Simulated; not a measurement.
Runs of the program on CaSi2. Symmetry: P-3m1, No. 164, trigonal system. The conventional cell has a = 3.850 Å, b = 3.850 Å, c = 5.200 Å, α = 90.00°, β = 90.00°, γ = 120.00°. Ca (site symmetry -3m) is surrounded by 6 Si at 3.04 Å. Si (site symmetry 3m) has 3 Si at 2.45 Å as nearest neighbours. Measurements of this composition are mostly on another form, of space group No. 166.

```tsv
share of exact exchange	gap on the mesh (eV)	pressure (GPa)	largest force (eV/Å)
0.15	0.47	-1.2	0.91
0.05	0.31	-0.9	0.84
0.1	(b)	(c)	0.88
0.2	0.56	(a)	0.95
```

Alike in all rows: task single point; level HSE06 form with a typed share of exact exchange; potentials or basis built-in PAW; no spin polarisation; cell as given; k mesh 4 × 4 × 3; cutoff (eV) 420; smearing fermi-dirac 0.05 eV; the mesh is coarse, so values aren't converged.

Question: Estimate the missing entries.

Answer: (a) -1.3; (b) 0.39; (c) -1.0.

Caveats: all runs use coarse meshes; odd divisions of the mesh miss points on the zone boundary, where band edges often lie, so the gap on the mesh can be too wide; the PAW data sets come from PBE, with cores solved anew for the run's functional, which leaves a small shift of forces and pressure; the thresholds are loose for stress.

A k mesh can miss the band edges.

Timing: 4 timed runs behind this (inputs of 3 atoms) took 6.5 to 7.1 s of wall time each, on 2 threads of Arm Neoverse V2. Launch command: `dft run input.yaml --threads 2 --pin off --max-ram 5632MiB --backend cpu --events-out ev --progress --plain --runs-dir out`. The hosts were shared, and the program was a development build.
